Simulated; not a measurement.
Input and command of a calculation (plane waves; scalar-relativistic PAW potentials unless the input names others):

```yaml
crystal:
  lattice:
    - [2.7546711811, 0.0, 0.0]
    - [-1.3773355905, 2.3856152219, 0.0]
    - [0.0, 0.0, 6.751716593]
  atoms:
    - { symbol: Cu, position: [0.6666666667, 0.3333333333, 0.8280392868] }
    - { symbol: Cu, position: [0.3333333333, 0.6666666667, 0.3280392868] }
    - { symbol: F, position: [0.6666666667, 0.3333333333, 0.5469607132] }
    - { symbol: F, position: [0.3333333333, 0.6666666667, 0.0469607132] }
basis:
  ecutwfc: 420
kpoints:
  mp_grid: { grid: [12, 12, 8] }
hamiltonian:
  xc: pbesol
scf:
  occupations: { method: gaussian, width: 0.1 }
  mixing: { algorithm: broyden, beta: 1.5, ndim: 1, preconditioner: none }
  max_iter: 80
output:
  forces: true
  eigenvalues: true
  stress: true
```

```bash
dft run input.yaml --threads 1 --pin off --max-ram 2560MiB --backend cpu --events-out ev --progress --plain --runs-dir out
```

Will this input run?

The program refuses it, because of mixing far too strong (scf.mixing: not typed → {"algorithm": "broyden", "beta": 1.5, "ndim": 1, "preconditioner": "none"}). Without that key it is accepted.

Abridged log:
```
Error: invalid value for `scf.mixing.beta`: must be finite and in (0, 1]; got 1.5
```